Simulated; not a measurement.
**SiNi3: a vibration from a frozen displacement**

The calculation used DFT PBEsol, scalar-relativistic, plane waves, PAW. Cutoff 420 eV, Γ-centred 14×14×14 k-points, Gaussian smearing of 0.15 eV. No spin polarisation. A magnetic state may lie lower. Energies are free energies at this smearing, counted from the undisturbed cell; pressure is positive in compression.

The starting cell (relaxed at this level; it needn't be the usual structure):

```xyz
4
Lattice="3.4612 0.0000 0.0000 0.0000 3.4612 0.0000 0.0000 0.0000 3.4612" Properties=species:S:1:pos:R:3 pbc="T T T"
Si    0.0000    0.0000    0.0000
Ni    0.0000    1.7306    1.7306
Ni    1.7306    0.0000    1.7306
Ni    1.7306    1.7306    0.0000
```

Atom 1 (Si) is moved by x along the Cartesian unit vector (0.000, -0.707, -0.707); the cell and all other atoms stay fixed. The cell's volume is 41.47 Å³; the moved atoms weigh 28.085 u together and the others 176.080 u.

| x (Å) | ΔE (meV/cell) | total force on the moved atoms along the move (eV/Å) | pressure (GPa) |
| --- | --- | --- | --- |
| -0.1000 | 30.54 | 0.6208 | 0.5508 |
| -0.0600 | 10.88 | 0.3647 | 0.1822 |
| 0.0000 | 0.00 | 0.0000 | -0.0244 |
| 0.0400 | 4.82 | -0.2415 | 0.0673 |
| 0.0800 | 19.43 | -0.4909 | 0.3432 |

Q: What frequency belongs to this motion?

A: The force constant is k = −dF/dx = 6.055 eV/Å², from the parabola through x = -0.0600, 0 and 0.0400. In every cell the moved atoms swing against the rest, so the mass is μ = m₁m₂/(m₁ + m₂) = 24.222 u, and ν̃ = 521.5 cm⁻¹ × √(|k|/μ) = 261 cm⁻¹. The pattern needn't be a normal mode: ν̃² is then a weighted mean of the squared nonzero frequencies at the zone centre of this cell, so it lies between the lowest and the highest of them.

Q: How far does the harmonic law reach?

A: At x = -0.100 Å, kx²/2 = 30.27 meV against the computed 30.54 meV (+0.9 %): the well is still close to harmonic there.

In a metal these slopes depend on the k mesh and the smearing.

Cost: 5 runs of about 3.5 core-minutes in all, on Intel Xeon Platinum 8259CL (Skylake/Cascade Lake) (shared hosts).

The restoring force on Si rises slightly faster than linearly, and the energy shows a well that stiffens gently. Since Si sits at an inversion centre of this cubic cell, odd terms vanish and the leading anharmonicity is quartic. The stiffness probably comes from the close Ni cage: moving Si shortens some Si–Ni contacts, where overlap repulsion climbs steeply, while Si p–Ni d bonding resists the lengthening of others.

The pressure grows nearly as the square of the displacement. This implies that the force constant increases on compression, so this motion has a positive Grüneisen parameter and should soften as the lattice expands.

Cubic symmetry also makes the harmonic force constant the same for every direction of Si motion. The displacement mixes only the two polar optical T1u modes, so 261 cm⁻¹ lies between their frequencies. The silent T2u mode, in which only Ni moves, is left untested, as are distortions that enlarge the cell, so the positive curvature doesn't establish full dynamical stability.
